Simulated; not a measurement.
## Perturbing H3OF

Base: a Materials Project structure (computed, not necessarily an observed phase), its atoms then relaxed with PBE in this cell.

```
CELL_PARAMETERS angstrom
5.89214 0.00000 0.00000
0.00000 4.17123 0.00000
0.00000 0.00000 6.10260
ATOMIC_POSITIONS crystal
H 0.80216 0.25000 0.54110
H 0.19784 0.75000 0.45890
H 0.30216 0.25000 0.95890
H 0.69784 0.75000 0.04110
H 0.10129 0.54582 0.24086
H 0.89871 0.04582 0.75914
H 0.60129 0.95418 0.25914
H 0.39871 0.45418 0.74086
H 0.60129 0.54582 0.25914
H 0.39871 0.04582 0.74086
H 0.10129 0.95418 0.24086
H 0.89871 0.45418 0.75914
O 0.57754 0.75000 0.16521
O 0.42246 0.25000 0.83479
O 0.07754 0.75000 0.33479
O 0.92246 0.25000 0.66521
F 0.63438 0.25000 0.37340
F 0.36562 0.75000 0.62660
F 0.13438 0.25000 0.12660
F 0.86562 0.75000 0.87340
```

Atoms are numbered from 1 in the order listed; like atoms form one site, named after its first atom.

Level of theory: DFT, PBE, plane waves and PAW, scalar-relativistic, 420 eV cutoff, Γ-centred 4×5×4 k-points, Fermi–Dirac smearing 0.02 eV.

Q: Variant: x and y compressed by 3 %, ions at fixed fractional positions. What happens to the gradients (10²¹ V/m²)?

A: 

```
site             atoms  V_zz base  η base  V_zz variant  η variant
  H1        1, 2, 3, 4       1.84    0.18          2.11       0.16
  H5  5, 6, 7, 8, 9, …       1.88    0.15          2.30       0.14
   O    13, 14, 15, 16     -11.63    0.03        -11.41       0.04
   F    17, 18, 19, 20      -6.73    0.06         -6.39       0.00
```

The largest change of V_zz is on H5, from 1.88 to 2.30. In per cent, |V_zz| changes by +15 to +22 on H, -2 on O, -5 on F (all sites that start above 0.5).

For the variant: At this changed cell the PBE pressure is 9 GPa. The atoms aren't relaxed in the changed cell (largest force 0.8 eV/Å).

Timing: of two timed runs behind this (inputs of 20 atoms), the shorter took 7.2 s of wall time and the longer 21 s, on one thread of Intel Xeon 6975P-C (Granite Rapids). Launch command: `dft run input.yaml --threads 1 --pin off --max-ram 2560MiB --backend cpu --events-out ev --progress --plain --runs-dir out`. The hosts were shared, and the program was a development build.
